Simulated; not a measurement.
# CuI: moving I off its site

CuI, F-43m, a = 6.063 Å (as given, not relaxed at this level: 0.3 GPa). The program: PBE, PAW, 420 eV, Γ-centred 8×8×8 mesh on 2 atoms, Gaussian smearing 0.05 eV; no spin polarisation.

```xyz
2
Lattice="0.0000 3.0315 3.0315 3.0315 0.0000 3.0315 3.0315 3.0315 0.0000" Properties=species:S:1:pos:R:3 pbc="T T T"
Cu    4.5473    4.5473    4.5473
I     0.0000    0.0000    0.0000
```

Atom 2 (I) moves by x along the unit vector (-0.577, -0.577, -0.577), with its periodic images; all else is held. y is the free energy of the cell over the start, F the force along the path summed over the moved atoms.

| x (Å) | y (meV) | F (eV/Å) |
| --- | --- | --- |
| -0.200 | 34.4 | 0.29 |
| -0.150 | 21.1 | 0.24 |
| -0.100 | 10.2 | 0.19 |
| -0.050 | 2.8 | 0.11 |
| 0.000 | 0.0 | 0.00 |
| 0.050 | ? | ? |
| 0.100 | 14.8 | -0.33 |
| 0.150 | 36.9 | -0.57 |
| 0.175 | 52.8 | -0.71 |
| 0.200 | 72.6 | -0.87 |

**Question.** Fit y = c2 x² + c3 x³ + c4 x⁴ to the energies of the other rows, give the force constant, and predict energy and force of the missing row.

**Answer.** Least squares on the rows shown. y = 1223 x² + 2377 x³ + 2854 x⁴. The force constant is 2 c2 = 2.45 eV/Å² (for all images moving together, not for a lone atom). With two atoms in a cubic cell this is the optical mode at Γ without the LO field: ω = 521.5 √(2 c2/μ) = 125 cm⁻¹ for μ = 42.34 u. The force −dy/dx at the missing row is -0.14 eV/Å (computed -0.14). At x = 0.050 the fit asked for gives 3.4 meV. The run gave 3.4 meV, the same to the digits shown.

Cost: 10 runs of about 0.96 core-minutes in all, on Arm Neoverse V2 (shared hosts).